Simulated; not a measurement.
## One structure, 3 elements: In2Cu, In2Ag, In2Au

Plane-wave DFT with scalar-relativistic PAW potentials, cutoff 420 eV, Γ-centred meshes chosen by cell and gap, Gaussian smearing with energies taken to zero width. Every cell was relaxed (cell and atoms) in a run of its own, within the symmetry of its start. Functional: PBE.

All members share space group P6/mmm and the same sites; only the element on one set of sites changes (Cu, Ag, Au). Members needn't be the stable form of their composition. Energies over the elements, where given, are against the elements' standard states in the same functional (H₂, N₂, O₂ and halogens uncorrected, Hg as a solid). The first member:

Space group P6/mmm (No. 191). a = 5.116 Å, b = 5.116 Å, c = 2.933 Å, α = 90.00°, β = 90.00°, γ = 120.00°
```json
{"atom": "Cu", "site": "1a", "symmetry": "6/mmm", "x": "0.0000", "y": "0.0000", "z": "0.0000"}
{"atom": "In", "site": "2d", "symmetry": "-6m2", "x": "0.3333", "y": "0.6667", "z": "0.5000"}
```

Question: How do size, gap and binding change down the group?

Answer:
| compound | V (Å³/atom) | a (Å) | c (Å) | energy over elements (eV/atom) |
| --- | --- | --- | --- | --- |
| In2Cu | 22.16 | 5.116 | 2.933 | 0.336 |
| In2Ag | 24.12 | 5.274 | 3.004 | 0.123 |
| In2Au | 24.01 | 5.294 | 2.967 | 0.085 |

Over the series the volume has no steady trend down the group (least for Cu); all are metallic on the mesh; none is bound against its elements in this structure, and Au comes closest. Au is no larger than Ag here (24.01 against 24.12 Å³/atom), as one expects from the lanthanide contraction and relativistic shrinking of 6s.

Spin-orbit coupling is left out, which matters for the bands of heavy elements.

Timing: 7 timed runs behind this needed 4.6 to 67 s of wall time each (median 21 s), on one thread of Intel Xeon Platinum 8581C (Emerald Rapids), where recorded. Launch command of the longest: `dft run input.yaml --threads 1 --pin off --max-ram 2560MiB --backend cpu --events-out ev --progress --plain --runs-dir out`. Some hosts were shared, and the program was a development build.
